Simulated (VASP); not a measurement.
Here is a VASP 6.6.1 calculation.

Contents of INCAR:

```
  PREC = Accurate
  ENCUT = 520
  EDIFF = 1E-6
  ISMEAR = -1
  SIGMA = 0.1
  LREAL = False
  LASPH = True
  NELM = 100
  ALGO = Fast
  ISIF = 2
  LWAVE = False
  LCHARG = True
  GGA = PE
  LELF = True
  LVHAR = True
  NBANDS = 49
```

The input KPOINTS:

```
regular mesh
0
Gamma
  7 7 7
```

File POSCAR:

```
ZrMo2
1.0
    0.0000000000      3.8064052592      3.8064052592
    3.8064052592      0.0000000000      3.8064052592
    3.8064052592      3.8064052592      0.0000000000
Zr Mo
2 4
Direct
    0.0000000000      0.0000000000      0.0000000000
    0.2500000000      0.2500000000      0.2500000000
    0.6250000000      0.6250000000      0.6250000000
    0.1250000000      0.6250000000      0.6250000000
    0.6250000000      0.6250000000      0.1250000000
    0.6250000000      0.1250000000      0.6250000000
```

Potentials or basis: VASP PAW PBE potentials, release 64 (Zr_sv, Mo_sv).

Launch:

```sh
$ cat potpaw_PBE.64/Zr_sv/POTCAR potpaw_PBE.64/Mo_sv/POTCAR > POTCAR
$ mpirun -np 1 vasp_std > vasp.out
```

(1) Estimate the pressure.

(2) What does it give for the band gap on the k mesh?

Answers

(1) 0.2 GPa.

(2) none (metal or under the smearing width).

The PBE single point behind this (6 atoms in its input) took 3.8 min of wall time on one MPI rank of Intel Xeon 6975P-C (Granite Rapids). The host was shared, so the time is rough.
